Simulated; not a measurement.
**NiPt: the effect of fixed moment**

The system is NiPt.

```
Pt Ni
1.0
     2.70994    0.00000    0.00000
     0.00000    2.70994    0.00000
     0.00000    0.00000    3.57832
Pt Ni
1 1
Direct
  0.00000 0.00000 0.00000
  0.50000 0.50000 0.50000
```

The cell comes from a database or a generator and needn't be the stable form of this composition.

Alike in all runs:

```yaml
Program: an electronic-structure code
Task: single point
Functional: PBE
Potentials_or_basis: built-in PAW
Cutoff: "420 eV (not typed: the program's choice for these potentials)"
k_mesh: 8 × 8 × 6
Occupations: fermi-dirac, width 0.05 eV
```

```tsv
fixed moment	spin	starting moments	energy over the lowest run (meV/atom)	pressure (GPa)
0	collinear spin, program default start	-	17.0	3.0
0.2	collinear spin, ferromagnetic start	[0.0, 0.2] μB	16.0	3.0
0.5	collinear spin, ferromagnetic start	[0.0, 0.5] μB	12.6	3.4
0.8	collinear spin, ferromagnetic start	[0.0, 0.8] μB	7.1	4.1
1	collinear spin, ferromagnetic start	[0.0, 1.0] μB	2.4	4.6
1.2	collinear spin, ferromagnetic start	[0.0, 1.2] μB	0.0	5.1
1.5	collinear spin, ferromagnetic start	[0.0, 1.5] μB	?	?
2	collinear spin, ferromagnetic start	[0.0, 2.0] μB	147.2	8.8
```

Question: What does the run with fixed moment 1.5 give?

Answer: Energy over the lowest run 17.3 meV/atom; pressure 6.2 GPa.

Worked out: A parabola through the other rows of the energy over the lowest run, of slope 136 meV/atom per unit of fixed moment there, gives 53.7 meV/atom, against the run's 17.3. A parabola through the other rows of the pressure, of slope 4.24 GPa per unit of fixed moment there, gives 6.3 GPa, against the run's 6.2.

Caveats: the total moment is fixed, so each spin has its own Fermi level; the thresholds are loose for stress.

Cost: 8 timed runs behind this (PBE single point; inputs of 2 atoms) took 2.2 to 3.6 s of wall time each (median 3.3 s), on 2 threads of Intel Xeon Platinum 8259CL (Skylake/Cascade Lake). Launch command: `dft run input.yaml --threads 2 --pin off --max-ram 5632MiB --backend cpu --events-out ev --progress --plain --runs-dir out`. The hosts were shared with other jobs. The program was a development build.
